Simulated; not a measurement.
A plane-wave DFT run (scalar-relativistic PAW potentials unless the input names others): input and command.

```yaml
crystal:
  lattice:
    - [0.0, 5.4423086079, -5.4423086079]
    - [5.4423086079, 5.4423086079, 0.0]
    - [5.4423086079, 0.0, -5.4423086079]
  atoms:
    - { symbol: Zn, position: [0.5122534216, 0.4877465784, 0.5122534216] }
    - { symbol: Zn, position: [0.9877465784, 0.4877465784, 0.5122534216] }
    - { symbol: Zn, position: [0.9877465784, 0.0122534216, 0.5122534216] }
    - { symbol: Zn, position: [0.5122534216, 0.4877465784, 0.9877465784] }
    - { symbol: Zn, position: [0.5122534216, 0.0122534216, 0.9877465784] }
    - { symbol: Zn, position: [1.0, 0.5, 1.0] }
    - { symbol: Zn, position: [0.9877465784, 0.0122534216, 0.9877465784] }
    - { symbol: S, position: [0.1256549405, 0.1230351784, 0.1256549405] }
    - { symbol: S, position: [0.1256549405, 0.6256549405, 0.1256549405] }
    - { symbol: S, position: [0.6208833519, 0.1208833519, 0.1373499443] }
    - { symbol: S, position: [0.6230351784, 0.6256549405, 0.1256549405] }
    - { symbol: S, position: [0.1373499443, 0.1208833519, 0.6208833519] }
    - { symbol: S, position: [0.1256549405, 0.6256549405, 0.6230351784] }
    - { symbol: S, position: [0.6208833519, 0.1208833519, 0.6208833519] }
    - { symbol: S, position: [0.6208833519, 0.6373499443, 0.6208833519] }
total_charge: -2
basis:
  ecutwfc: 420
  xc_grid: 2
kpoints:
  mp_grid: { grid: [2, 2, 2], shift: [0.0, 0.0, 0.0] }
hamiltonian:
  xc: pbe
scf:
  occupations: { method: gaussian, width: 0.02 }
  max_iter: 3
output:
  forces: true
  eigenvalues: true
```

```bash
dft run input.yaml --threads 8 --pin off --max-ram 20480MiB --backend cpu --events-out ev --progress --plain --runs-dir out
```

Abridged log:
```
Basis set: ecut = 420 eV, 6231 PW (Γ), exchange–correlation on 108×108×108 points (8 copies of the dense FFT grid, shifted against one another)
Bands: 82, of which v1, the nominal top of the filled ones, is band 67 counted from 1 (66 counted from 0)
Symmetry: 24 space group operations
k-points: 3 of 8
SCF iter   1: F=—  HF=-30452.632279 eV  |F-HF|=—  |Δ(HF+E_count)|=         —  Δρ=6.78e-2  dr2=1.17e1  ethr=1.77e-3  ⟨swp⟩=8.3  Hψ=2624  notcnv=0
SCF iter   2: F=—  HF=-30449.737927 eV  |F-HF|=—  |Δ(HF+E_count)|=    2.89e0  Δρ=1.27e-2  dr2=5.15e-1  ethr=1.77e-3  ⟨swp⟩=9.0  Hψ=2041  notcnv=0
SCF iter   3: F=—  HF=-30449.073482 eV  |F-HF|=—  |Δ(HF+E_count)|=   6.64e-1  Δρ=8.37e-3  dr2=4.77e-1  ethr=3.85e-4  ⟨swp⟩=6.7  Hψ=1877  notcnv=0
```

Problem. What is wrong with this input?

Solution. The fault is too few SCF iterations (scf.max_iter: not typed → 3, the first being the value of the sound run). Setting it back cures it. The log, from which this was withheld above, says: «Error: did not converge after 3 iterations: dr2 = 4.77e-1 (threshold 1.00e-7), under the density mixer `msr1`, which `scf.mixing.algorithm: auto` chose by the deck's other keys (type `scf.mixing.algorithm: msr1` to keep it); raise `scf.max_iter`, which need not help a stalled SCF, or adjust the mixing (`scf.mixing`) or, under a smearing, its width (`scf.occupations.width` …» The run stopped without converging. A reference run on usual settings, whose relaxation ended at this geometry, converged, and the end of its own relaxation has largest force 0.004 eV/Å, gap on the mesh 1.82 eV.

It took 0.64 s on 8 threads of Intel(R) Xeon(R) 6975P-C (Granite Rapids), on a shared host, peak memory 0.75 GiB.